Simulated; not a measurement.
# ScF3: the band gap up the ladder of functionals

An exercise on one series of results from a longer session: the logs are not shown, and one member is left open.

The runs shown are made with an electronic-structure code. PAW datasets, plane waves. No spin polarisation and no zero-point or thermal motion.

## Starting point

The cell was relaxed beforehand with r2SCAN.

It is cubic, Pm-3m (No. 221); conventional cell a = 4.030 Å, 16.36 Å³ an atom. Near Sc stand 6 F at 2.01 Å; near F stand 2 Sc at 2.01 Å.

Coordinates:

```cif
data_structure
_symmetry_space_group_name_H-M 'Pm-3m'
_symmetry_Int_Tables_number 221
_cell_length_a 4.0298
_cell_length_b 4.0298
_cell_length_c 4.0298
_cell_angle_alpha 90.000
_cell_angle_beta 90.000
_cell_angle_gamma 90.000
_cell_volume 65.44
loop_
_atom_site_label
_atom_site_type_symbol
_atom_site_symmetry_multiplicity
_atom_site_Wyckoff_symbol
_atom_site_fract_x
_atom_site_fract_y
_atom_site_fract_z
_atom_site_occupancy
Sc1 Sc 1 a 0.00000 0.00000 0.00000 1
F1 F 3 d 0.50000 0.00000 0.00000 1
```

Set-up of the first run:

Input file input.yaml:

```yaml
crystal:
  lattice:
    - [4.0297559827, 0.0, 0.0]
    - [0.0, 4.0297559827, 0.0]
    - [0.0, 0.0, 4.0297559827]
  atoms:
    - { symbol: Sc, position: [0.0, 0.0, 0.0] }
    - { symbol: F, position: [0.5, 0.0, 0.0] }
    - { symbol: F, position: [0.0, 0.5, 0.0] }
    - { symbol: F, position: [0.0, 0.0, 0.5] }
kpoints:
  mp_grid: { grid: [6, 6, 6] }
  band_path:
    path:
      - [[0.0, 0.0, 0.0], [1.87312694152e-54, 0.5, 7.965453130167e-36], [0.5, 0.5, 3.186181252067e-35], [0.0, 0.0, 0.0], [0.5, 0.5, 0.5], [1.87312694152e-54, 0.5, 7.965453130167e-36]]
      - [[0.5, 0.5, 0.5], [0.5, 0.5, 3.186181252067e-35]]
    npoints: 10
hamiltonian:
  xc: pbe
scf:
  occupations: { method: fermi_dirac, width: 0.02 }
  n_extra_bands: 5
output:
  forces: true
  stress: true
  eigenvalues: true
```

Started as:

```
$ dft run input.yaml --threads 2 --pin off --max-ram 2211MiB --backend cpu --events-out ev --progress --plain --runs-dir out
```

Among the steps run: PBE band path; Single point with r2SCAN; HSE06; Single point with PBE0; LDA; G0W0 on PBE; Quasiparticle levels, G0W0@PBE; Single point with DDH-PBE0; Single point with r2SCAN0; Hartree-Fock.

One of the session's tables, all rows but one given; the rest of the session is left out.

| level | gap (eV) |
| --- | --- |
| PBE | 6.28 |
| r2SCAN | 6.98 |
| HSE06 | 8.80 |
| PBE0 | 9.59 |
| LDA | 6.15 |
| G0W0@PBE (484 empty bands) | 10.91 |
| DDH-PBE0 | 12.36 |
| r2SCAN0 | 10.12 |
| Hartree-Fock | ? |

Q: Estimate the row for Hartree-Fock from the others.

The run gave: gap (eV): 19.00. In the column «gap (eV)» it is the highest.

Meshes: PBE 6×6×6, r2SCAN 6×6×6, HSE06 4×4×4, PBE0 4×4×4, LDA 6×6×6, DDH-PBE0 4×4×4, r2SCAN0 4×4×4, Hartree-Fock 4×4×4

PBE reaches 58 % of the G0W0@PBE value, and r2SCAN 64 %. PBE0 lies 0.79 eV above HSE06, which differs from it by screening the long-range exchange. Hartree-Fock lies above G0W0@PBE by 8.1 eV. G0W0 values are finite-basis, finite-mesh values.

To keep in mind: Warnings in the runs' records: stress scf threshold loose, stress exchange threshold loose, qp edge doubted.

Time and hardware: 10 timed runs behind this (inputs of 4 atoms) needed 1.2 s to 3.7 min of wall time each (median 26 s), on 2 threads of Arm Neoverse V2. Among them: LDA single point, 1.2 s; PBE band structure, 1.4 s; r2SCAN single point, 2.4 s; HSE06 single point, 23 s; PBE0 single point, 26 s; r2SCAN0 single point, 29 s. This isn't a like-for-like benchmark. The hosts were shared, and the program was a development build.
